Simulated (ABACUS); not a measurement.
# Te2Pt (Moncheite) (P-3m1) in ABACUS: equation of state

Aim: energy against volume of Te2Pt (Moncheite) in PBE, for its equilibrium volume and stiffness.

All numbers are computed with ABACUS 3.10.1; they aren't measurements. Logs are shortened: lines on timing, memory, paths and dates and some standing lists are left out, and cuts for length are marked.

**1. The crystal as given**

The structure is trigonal, space group P-3m1 (No. 164). Conventional cell: a = 4.010 Å, b = 4.010 Å, c = 5.201 Å, α = 90.00°, β = 90.00°, γ = 120.00°. Pt (site symmetry -3m) is surrounded by 6 Te at 2.66 Å. Te (site symmetry 3m) has 3 Pt at 2.66 Å as nearest neighbours.

**2. Equation of state, PBE, 22.69 Å³/atom (volume scaled by 0.94)**

The input, INPUT:

```
INPUT_PARAMETERS
suffix              Te2Pt
calculation         scf
basis_type          pw
pseudo_dir          ./
symmetry            1
dft_functional      pbe
ecutwfc             84
pseudo_rcut         10
nspin               1
nbands              30
ks_solver           dav
smearing_method     fd
smearing_sigma      0.00367493
scf_thr             1e-08
scf_nmax            100
mixing_type         broyden
mixing_beta         0.7
cal_force           1
cal_stress          1
kpar                4
```

The input, STRU:

```
ATOMIC_SPECIES
Pt 195.0840 Pt.upf
Te 127.6000 Te.upf

LATTICE_CONSTANT
1.8897261246

LATTICE_VECTORS
3.9281402959 0.0000000000 0.0000000000
-1.9640701480 3.4018692859 0.0000000000
0.0000000000 0.0000000000 5.0948273514

ATOMIC_POSITIONS
Direct

Pt
0.0
1
0.0000000000 0.0000000000 0.0000000000 1 1 1

Te
0.0
2
0.6666666667 0.3333333333 0.7500000000 1 1 1
0.3333333333 0.6666666667 0.2500000000 1 1 1
```

The input, KPT:

```
K_POINTS
0
Gamma
8 8 5 0 0 0
```

Potentials or basis: PseudoDojo NC SR 0.4.1 PBE standard, plane waves.

Command:

```bash
$ OMP_NUM_THREADS=1 mpirun -np 4 abacus > log
```

running log:

```text
ABACUS v3.10.1

               Atomic-orbital Based Ab-initio Computation at UStc

 ------------------------------------------------------------------------------------

 READING GENERAL INFORMATION
                           global_out_dir = OUT.Te2Pt/
                           global_in_card = INPUT
                               pseudo_dir = ./
[... 8 lines left out ...]

 READING ATOM TYPE 1
                               atom label = Pt
                      L=0, number of zeta = 1
                      L=1, number of zeta = 1
                      L=2, number of zeta = 1
             number of atom for this type = 1

 READING ATOM TYPE 2
                               atom label = Te
                      L=0, number of zeta = 1
                      L=1, number of zeta = 1
                      L=2, number of zeta = 1
             number of atom for this type = 2

                        TOTAL ATOM NUMBER = 3
DIRECT COORDINATES
    atom                   x                   y                   z     mag                  vx                  vy                  vz
taud_Pt1            0.0000000000        0.0000000000        0.0000000000  0.0000        0.0000000000        0.0000000000        0.0000000000
taud_Te1            0.6666666667        0.3333333333        0.7500000000  0.0000        0.0000000000        0.0000000000        0.0000000000
taud_Te2            0.3333333333        0.6666666667        0.2500000000  0.0000        0.0000000000        0.0000000000        0.0000000000

                          Volume (Bohr^3) = 459.442
                             Volume (A^3) = 68.0822

 Lattice vectors: (Cartesian coordinate: in unit of a_0)
             +3.92814                  +0                  +0
             -1.96407            +3.40187                  +0
                   +0                  +0            +5.09483
 Reciprocal vectors: (Cartesian coordinate: in unit of 2 pi/a_0)
            +0.254573           +0.146978                  -0
                   -0           +0.293956                  -0
                   +0                  -0           +0.196278
 The esolver type has been set to : ksdft_pw

                PAO radial cut off (Bohr) = 10

 Read in pseudopotential file is Pt.upf
                     pseudopotential type = NC
          exchange-correlation functional = PBE
                 nonlocal core correction = 1
                        valence electrons = 18
                                     lmax = 3
                           number of zeta = 4
                     number of projectors = 8
                           L of projector = 0
                           L of projector = 0
                           L of projector = 1
                           L of projector = 1
                           L of projector = 2
                           L of projector = 2
                           L of projector = 3
                           L of projector = 3
                PAO radial cut off (Bohr) = 10

 Read in pseudopotential file is Te.upf
                     pseudopotential type = NC
          exchange-correlation functional = PBE
                 nonlocal core correction = 1
                        valence electrons = 16
                                     lmax = 2
                           number of zeta = 3
                     number of projectors = 6
                           L of projector = 0
                           L of projector = 0
                           L of projector = 1
                           L of projector = 1
                           L of projector = 2
                           L of projector = 2
     initial pseudo atomic orbital number = 28

 SETUP THE ELECTRONS NUMBER
            electron number of element Pt = 18
      total electron number of element Pt = 18
            electron number of element Te = 16
      total electron number of element Te = 32
            AUTOSET number of electrons:  = 50
                           occupied bands = 25
                                   NBANDS = 30
                                   NLOCAL = 27

%%%%%%%%%%%%%%%%%%%%%%%%%%%%%%%%%%%%%%%%%%%%%%%%%%%%%%%%%%%%%%%%%%%%%%%%%%%%%%%%%%%%%%%%%%%%%%%%%%%%%%%%%%
 Warning: the number of valence electrons in pseudopotential > 10 for Pt: [Xe] 4f14 5d9 6s1
 Warning: the number of valence electrons in pseudopotential > 6 for Te: [Kr] 4d10 5s2 5p4
 Pseudopotentials with additional electrons can yield (more) accurate outcomes, but may be less efficient.
 If you're confident that your chosen pseudopotential is appropriate, you can safely ignore this warning.
%%%%%%%%%%%%%%%%%%%%%%%%%%%%%%%%%%%%%%%%%%%%%%%%%%%%%%%%%%%%%%%%%%%%%%%%%%%%%%%%%%%%%%%%%%%%%%%%%%%%%%%%%%

 SETUP THE PLANE WAVE BASIS
 energy cutoff for charge/potential (unit:Ry) = 336
            fft grid for charge/potential = [ 45, 45, 60 ]
                        fft grid division = [ 1, 1, 1 ]
        big fft grid for charge/potential = [ 45, 45, 60 ]
                                     nbxx = 121500
                                     nrxx = 121500

 SETUP PLANE WAVES FOR CHARGE/POTENTIAL
                    number of plane waves = 47757
                         number of sticks = 1285

[... 69 lines left out ...]
                     BRAVAIS LATTICE NAME = 04. Hexagonal cell
                                    ibrav = 4
                       right hand lattice = 1
(for k-lattice: )
                             BRAVAIS TYPE = 4
                     BRAVAIS LATTICE NAME = 04. Hexagonal cell
                                    ibrav = 4
                       right hand lattice = 1
                        ROTATION MATRICES = 24
                               nkstot_ibz = 40
K-POINTS REDUCTION ACCORDING TO SYMMETRY
     IBZ    DIRECT_X    DIRECT_Y    DIRECT_Z  WEIGHT  ibz2bz
       1  0.00000000  0.00000000  0.00000000  0.0031       0
       2 -0.12500000  0.12500000  0.00000000  0.0187       1
       3 -0.25000000  0.25000000  0.00000000  0.0187       2
       4 -0.37500000  0.37500000  0.00000000  0.0187       3
       5  0.50000000  0.50000000  0.00000000  0.0094       4
       6 -0.12500000  0.25000000  0.00000000  0.0187       9
[... 22 lines left out ...]
      29 -0.37500000  0.37500000  0.40000000  0.0187     131
      30  0.50000000  0.50000000  0.40000000  0.0187     132
[... 10 further k points ...]

                               nkstot now = 40
[... K-POINTS DIRECT COORDINATES: 40 rows ...]

           k-point number in this process = 10
       minimum distributed K point number = 10
[... stars of the k points ...]

[... K-POINTS CARTESIAN COORDINATES: 10 rows ...]

[... K-POINTS DIRECT COORDINATES: 10 rows ...]

 SETUP PLANE WAVES FOR WAVE FUNCTIONS
     energy cutoff for wavefunc (unit:Ry) = 84
              fft grid for wave functions = [ 45, 45, 60 ]
                    number of plane waves = 7825
                         number of sticks = 379

 PARALLEL PW FOR WAVE FUNCTIONS
     PROC   COLUMNS(POT)             PW
        1            379           7825
 --------------- sum -------------------
        1            379           7825

 SETUP NONLOCAL PSEUDOPOTENTIALS IN PLANE WAVE BASIS
 Pt non-local projectors:
 projector 1 L=0
 projector 2 L=0
 projector 3 L=1
 projector 4 L=1
 projector 5 L=2
 projector 6 L=2
 projector 7 L=3
 projector 8 L=3
 Te non-local projectors:
 projector 1 L=0
 projector 2 L=0
 projector 3 L=1
 projector 4 L=1
 projector 5 L=2
 projector 6 L=2
      TOTAL NUMBER OF NONLOCAL PROJECTORS = 68

 Init Non-Local PseudoPotential table :
 Init Non-Local-Pseudopotential done.

                                     npwx = 5988

 Make real space PAO into reciprocal space.
       max mesh points in Pseudopotential = 1001
     dq(describe PAO in reciprocal space) = 0.01
                                    max q = 1104

 number of pseudo atomic orbitals for Pt is 4
WARNING: norm of atomic wavefunction # 3 of atomic type Pt is 0.999998, renormalized
WARNING: norm of atomic wavefunction # 4 of atomic type Pt is 0.999941, renormalized

 number of pseudo atomic orbitals for Te is 3
WARNING: norm of atomic wavefunction # 3 of atomic type Te is 0.999974, renormalized

 -------------------------------------------
 SELF-CONSISTENT
 -------------------------------------------
                                 init_chg = atomic

 PW ALGORITHM --------------- ION=   1  ELEC=   1--------------------------------

 Notice: Threshold on eigenvalues was too large.
 hsover_error=0.5 > DRHO=0.137535
 Origin diag ethr = 0.01
 New diag ethr = 0.000275071

 Density error is 0.136762179122
                          Error Threshold = 0.000275070741818
----------------------------------------------------------
     Energy           Rydberg                 eV
----------------------------------------------------------
 E_KohnSham     -680.6052366514      -9260.1093070977
 E_Harris       -685.0242637173      -9320.2332548097
 E_Fermi        1.1873618114         16.1548862231
----------------------------------------------------------
[... 63 lines left out ...]
 Density error is 6.39814094485e-09
                          Error Threshold = 2.28841562581e-10
----------------------------------------------------------
     Energy           Rydberg                 eV
----------------------------------------------------------
 E_KohnSham     -680.6625656933      -9260.8893087277
 E_KS(sigma->0) -680.6620350371      -9260.8820887802
 E_Harris       -680.6616537597      -9260.8769012345
 E_band         -45.6628884520       -621.2754700850
 E_one_elec     -269.5889473585      -3667.9458018981
 E_Hartree      159.3821527292       2168.5054366229
 E_xc           -146.4605950148      -1992.6986246719
 E_Ewald        -423.9941147368      -5768.7358788856
 E_entropy(-TS) -0.0010613123        -0.0144398950
 E_descf        0.0000000000         0.0000000000
 E_exx          0.0000000000         0.0000000000
 E_Fermi        1.1673056181         15.8820077141
----------------------------------------------------------

 charge density convergence is achieved
 final etot is -9260.8893087 eV
 EFERMI = 15.882007714 eV

 STATE ENERGY(eV) AND OCCUPATIONS    NSPIN == 1
 1/10 kpoint (Cartesian) = 0.0000 0.0000 0.0000 (5933 pws)
       1       -83.9871     0.00625000
       2       -38.2200     0.00625000
       3       -38.2200     0.00625000
       4       -38.0923     0.00625000
       5       -22.0840     0.00625000
       6       -22.0840     0.00625000
[... 182 lines left out ...]
      29        20.4584    6.66897e-42
      30        22.4288    5.12546e-59

[... levels at 4 further k points ...]

------------------------------------------------------------------------------------------
 TOTAL-FORCE (eV/Angstrom)
------------------------------------------------------------------------------------------
                       Pt1         0.0000000000         0.0000000000         0.0000000000
                       Te1         0.0000000000         0.0000000000        -1.9370040304
                       Te2         0.0000000000         0.0000000000         1.9370040304
------------------------------------------------------------------------------------------

----------------------------------------------------------------
 TOTAL-STRESS (KBAR)
----------------------------------------------------------------
       204.3185150374         0.0000000030         0.0000000000
         0.0000000030       204.3185150349         0.0000000000
         0.0000000000        -0.0000000000       152.9012040950
----------------------------------------------------------------
 TOTAL-PRESSURE: 187.179411 KBAR

 --------------------------------------------
 !FINAL_ETOT_IS -9260.8893087276592269 eV
 --------------------------------------------
```

It took 32 s on 4 MPI ranks of AMD EPYC 7R43 (Zen 3), shared host; peak memory 0.64 GiB.

What came out:

* Free energy: -9260.8893 eV
* Pressure: 18.7 GPa
* Largest force: 1.937 eV/Å
* Band gap on the k mesh: none (metal or under the smearing width)

Caveat: forces of over 1 eV/Å show positions far from the minimum, so gaps and moduli don't describe the material at rest.

(Part 1 of 2 ends here.)
